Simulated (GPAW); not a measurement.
Crystal: CdO (Monteponite).

```
Cd O
1.0
     0.00000    2.34950    2.34950
     2.34950    0.00000    2.34950
     2.34950    2.34950    0.00000
Cd O
1 1
Direct
  0.00000 0.00000 0.00000
  0.50000 0.50000 0.50000
```

| Item | Value |
| --- | --- |
| Program | GPAW 26.7.0 |
| Task | relaxation of cell and atoms |
| Functional | RPBE |
| Potentials or basis | the program's PAW data sets (release 1.2.1) made for this functional |
| Cutoff | 800 eV |
| Basis | pw |
| k mesh | 10 × 10 × 10 |
| Occupations | fermi-dirac, width 0.05 eV |
| Spin | no spin polarisation |

At the start: pressure 10.0 GPa; volume 12.97 Å³/atom.

**Question.** Where does the relaxation end?

**Answer.** Over 4 steps the energy falls by 29.8 meV/atom and the volume is 13.97 Å³/atom (+7.7 %); space group Fm-3m (No. 225, to 0.05 Å).

The path:
```
step  energy change (eV)  largest force (eV/Å)  pressure (GPa)  volume (Å³)
   1              0.0000                0.0000           10.03        25.94
   2             -0.0249                0.0000            7.37        26.39
   3             -0.0592                0.0000            0.63        27.79
   4             -0.0596                0.0000            0.05        27.93
```

Final structure:
```
CELL_PARAMETERS angstrom
0.00000 2.40816 2.40816
2.40816 0.00000 2.40816
2.40816 2.40816 0.00000
ATOMIC_POSITIONS crystal
Cd 0.00000 0.00000 0.00000
O 0.50000 0.50000 0.50000
```

Caveat: the real-space grid changes only in steps as the cell moves.

Cost: the RPBE cell relaxation behind this (2 atoms in its input) took 1.7 min of wall time on one thread of Arm Neoverse V1. The host was shared with other jobs.
